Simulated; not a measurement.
## Several inputs for Yb4Cl6O

Cell: a COD entry, atoms as given.

```cif
data_Yb4Cl6O
_symmetry_space_group_name_H-M 'P6_3mc'
_symmetry_Int_Tables_number 186
_cell_length_a 9.1460
_cell_length_b 9.1460
_cell_length_c 6.8940
_cell_angle_alpha 90.000
_cell_angle_beta 90.000
_cell_angle_gamma 120.000
loop_
_atom_site_label
_atom_site_type_symbol
_atom_site_symmetry_multiplicity
_atom_site_Wyckoff_symbol
_atom_site_fract_x
_atom_site_fract_y
_atom_site_fract_z
Yb1 Yb 2 b 0.3333 0.6667 0.4333
Yb3 Yb 6 c 0.1966 0.8033 0.0000
Cl9 Cl 6 c 0.4660 0.5340 0.7117
Cl15 Cl 6 c 0.1380 0.8620 0.3885
O O 2 b 0.3333 0.6667 0.1076
```

One atom of each set is listed.

Reference run. All values are calculated (DFT, PBE, plane waves and PAW, scalar-relativistic, 420 eV cutoff, Γ-centred 3×3×3 k-points, Fermi–Dirac smearing 0.02 eV), not measured.

It gives V_zz (10²¹ V/m²) Yb1 -29.3 (η 0.00), Cl15 -2.30 (η 0.05), O 0.25 (η 0.00), among others. Each of these runs changes the input as listed (caps on SCF iterations aside):

A. kpoints.mp_grid.grid: [3, 3, 3] → [1, 1, 1]
B. scf.mixing.algorithm: not typed → msr1; scf.mixing.beta: not typed → 0.7; hamiltonian.xc: pbe → rpbe

Problem. How does each run end, and how far do the gradients move?

Solution. 

```json
{"run": "A", "Yb1 V_zz (η)": "-27.7 (0.00)", "Cl15 V_zz (η)": "-2.01 (0.34)", "O V_zz (η)": "0.22 (0.00)", "largest change of a gradient tensor, all atoms": "1.71", "note": "converged; mesh coarser than the reference's"}
{"run": "B", "Yb1 V_zz (η)": "-29.3 (0.00)", "Cl15 V_zz (η)": "-2.36 (0.07)", "O V_zz (η)": "0.24 (0.00)", "largest change of a gradient tensor, all atoms": "0.19", "note": "converged; another functional"}
```

Run A moves them most, on Cl9 (V_zz from 2.25 to 1.95).

In run B the shift comes from hamiltonian.xc: the other keys steer the path to self-consistency or leave the density as it is.

On the reference run: The values hang on the deposited positions: relaxing the atoms moves V_zz on O from 0.25 to 0.16. Without spin–orbit coupling the gradients at and beside Yb can be off by some per cent, at some sites by more. With a gap of 0.5 eV on this mesh, small gradients can still move by 0.1 × 10²¹ V/m² or more as the k-mesh gets denser.

Cost: 4 timed runs behind this (inputs of 22 atoms) took 8.6 s to 2.6 min of wall time each, on one thread of Intel Xeon 6975P-C (Granite Rapids). Launch command: `dft run input.yaml --threads 1 --pin off --max-ram 3072MiB --backend cpu --events-out ev --progress --plain --runs-dir out`. The hosts were shared with other jobs. The program was a development build.
